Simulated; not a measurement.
**GaAs: bands on a dense mesh**

Aim: solve GaAs self-consistently, get levels and band slopes on a dense mesh, and map the Fermi surface or, if there is a gap, the valleys at its edges.

Method: DFT PBEsol, scalar-relativistic, plane waves, PAW; levels and slopes on a dense k mesh at the converged density.

### 1 Starting point

The structure is cubic, space group F-43m (No. 216). Conventional cell: a = 5.654 Å, b = 5.654 Å, c = 5.654 Å, α = 90.00°, β = 90.00°, γ = 90.00°. Around Ga (site symmetry -43m) lie 4 As at 2.45 Å. As (site symmetry -43m) is surrounded by 4 Ga at 2.45 Å.

As a file:

```
Ga As
1.0
     0.00000    2.82685    2.82685
     2.82685    0.00000    2.82685
     2.82685    2.82685    0.00000
Ga As
1 1
Direct
  0.00000 0.00000 0.00000
  0.75000 0.75000 0.75000
```

The structure comes from the Crystallography Open Database and is not relaxed.

### 2 Self-consistency and the dense mesh

Contents of input.yaml:

```yaml
crystal:
  lattice:
    - [0.0, 2.82685, 2.82685]
    - [2.82685, 0.0, 2.82685]
    - [2.82685, 2.82685, 0.0]
  atoms:
    - { symbol: Ga, position: [0.0, 0.0, 0.0] }
    - { symbol: As, position: [0.75, 0.75, 0.75] }
basis:
  ecutwfc: 420
kpoints:
  mp_grid: { grid: [12, 12, 12] }
hamiltonian:
  xc: pbesol
scf:
  occupations: { method: gaussian, width: 0.05 }
output:
  forces: true
  eigenvalues: true
  eigenstates:
    nscf_kmesh: { grid: [34, 34, 34] }
    top_band: c6
    de_dk: true
    localisation: true
  stress: true
checkpoint:
  write: ck
  compress: false
  write_wavefunctions: false
  write_every: 100000
```

Launch:

```
$ dft run input.yaml --threads 2 --pin off --max-ram 5120MiB --backend cpu --events-out ev --progress --plain --runs-dir out
```

Before running it: what results should come out? Wanted: gap; valence top; conduction bottom.

The runs gave:

| quantity | value |
| --- | --- |
| gap | 0.44 eV, direct |
| valence top | one maximum at Γ, three bands meeting there, with masses along x of 0.027 and 0.34 mₑ |
| conduction bottom | one minimum at Γ, mass 0.028 mₑ in all directions |

The gap is direct, 0.44 eV at this level of theory. A measured gap of GaAs is 1.412 eV (direct; 300 K; “Evidence of valence band perturbations in GaAsN/GaAs(001): A combined variable-angle spectroscopic ellipsometry and modulated photoreflectance investigation”, 2008, arxiv:0805.2212); the calculated 0.44 eV misses it by -0.97 eV. 3 values of this kind are on record (1.412 to 1.51 eV); this one was drawn at random among those near their median, those with a stated uncertainty first. The geometry is not relaxed, and temperature is missing. Spin-orbit coupling, left out here, would split the bands that meet at an edge and change their masses.

The gaps are Kohn-Sham values of a semilocal functional, not quasiparticle or optical gaps. Such gaps usually fall short of the measured ones.

**Sources of the measured values.**

“Evidence of valence band perturbations in GaAsN/GaAs(001): A combined variable-angle spectroscopic ellipsometry and modulated photoreflectance investigation”, 2008, arxiv:0805.2212 reports, for a bulk crystal of GaAs at 300 K: band gap 1.412 ± 0.01 eV (direct).

Cost: the run behind this (2 atoms in its input) took 27 s of wall time on 2 threads of AMD EPYC 7R43 (Zen 3), with a peak memory of 0.75 GiB. The host was shared with other jobs. The program was a development build.
